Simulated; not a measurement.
Ba2Bi3 (Immm)

Level of theory: DFT PBE, scalar-relativistic, plane waves, PAW.

Settings: cutoff 420 eV, Γ-centred mesh 10×10×10 on the computed 5-atom cell, Gaussian smearing of 0.10 eV; no spin polarisation.

The structure is relaxed at this level of theory with its symmetry kept.

```cif
data_structure
_symmetry_space_group_name_H-M 'P 1'
_symmetry_Int_Tables_number 1
_cell_length_a 6.9401
_cell_length_b 6.9401
_cell_length_c 6.9401
_cell_angle_alpha 139.093
_cell_angle_beta 109.812
_cell_angle_gamma 84.565
_cell_volume 198.74
loop_
_atom_site_label
_atom_site_type_symbol
_atom_site_fract_x
_atom_site_fract_y
_atom_site_fract_z
_atom_site_occupancy
Ba1 Ba 0.72299 0.22299 0.50000 1
Ba2 Ba 0.27701 0.77701 0.50000 1
Bi1 Bi 0.00000 0.00000 0.00000 1
Bi2 Bi 0.70519 0.50000 0.20519 1
Bi3 Bi 0.29481 0.50000 0.79481 1
```

```
Space group                                                       : Immm (No. 71)
Volume per atom                                                   : 268.2 bohr³
Formation energy from the elements' standard states (uncorrected) : -0.791 eV/atom
Kohn–Sham band gap                                                : none (metal)
Density of states at the Fermi level                              : 2.66 states/eV per cell
Löwdin character within 0.5 eV of the Fermi level                 : Bi 6p 79 %, unprojected 16 %
Bader charges (e)                                                 : Ba (2 in the cell) 1.19, Bi (1 in the cell) -0.53, Bi (2 in the cell) -0.92
```

Spin-orbit coupling is left out, which matters for the bands of heavy elements.

Cost: 1 run of about 12 core-minutes, on Intel Xeon Processor @ 2.50GHz (Skylake/Cascade Lake) (shared hosts).